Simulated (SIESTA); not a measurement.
Crystal: NiTe (Imgreite).

```
CELL_PARAMETERS angstrom
3.95700 0.00000 0.00000
-1.97850 3.42686 0.00000
0.00000 0.00000 5.35400
ATOMIC_POSITIONS crystal
Te 0.66667 0.33333 0.75000
Te 0.33333 0.66667 0.25000
Ni 0.00000 0.00000 0.50000
Ni 0.00000 0.00000 0.00000
```

```yaml
Program: SIESTA 5.4.2
Task: single point
Functional: PBE
Potentials_or_basis: PseudoDojo 0.4 standard (PBE files)
Basis: DZP (energy shift 0.002 Ry)
Grid_cutoff: 800 Ry
Energy_shift: 0.002 Ry
k_mesh: 8 × 8 × 5
Occupations: fermi-dirac, width 0.05 eV
Spin: collinear spin, ferromagnetic start
Starting_moments: "[0.0, 0.0, 1.0, 1.0] μB"
```

On this cell: pressure 6.4 GPa; largest force under 0.003 eV/Å; net moment 0.00 μB per cell; band gap on the k mesh none (metal or under the smearing width).

The same run follows on a disturbed copy (atoms moved at random, drawn with an rms of 0.05 Å):

```
CELL_PARAMETERS angstrom
3.95700 0.00000 0.00000
-1.97850 3.42686 0.00000
0.00000 0.00000 5.35400
ATOMIC_POSITIONS crystal
Te 0.66987 0.33497 0.75842
Te 0.33364 0.65882 0.25850
Ni 0.00269 0.00894 0.49649
Ni 0.01088 0.00851 0.00461
```

Task: What changes?

Result: The energy (extrapolated to zero smearing) moves by +5.4 meV/atom; pressure 6.4 GPa; largest force 0.420 eV/Å; net moment 0.00 μB per cell; band gap on the k mesh none (metal or under the smearing width).

Forces on the atoms (eV/Å):
```
Te   0.009  0.055 -0.134
Te  -0.031  0.390 -0.154
Ni   0.073 -0.244  0.321
Ni  -0.050 -0.200 -0.035
```

Stress tensor (GPa, compression positive):
```
 6.82  0.04 -0.10
 0.04  7.62 -0.08
-0.10 -0.08  4.67
```

Caveats: semicore shells carry a single zeta, which can move pressures by several GPa and volumes by a few percent; the basis of atomic orbitals isn't converged, which shifts pressures, moduli and gaps.

Time and hardware: of two timed runs behind this (PBE single point; inputs of 4 atoms), the shorter needed 4.7 min of wall time and the longer 4.9 min, on one thread of Intel Xeon Platinum 8259CL (Skylake/Cascade Lake). Launch command of the longer: `siesta < NiTe.fdf > NiTe.out 2>&1`. The hosts were shared with other jobs, which can slow a run.
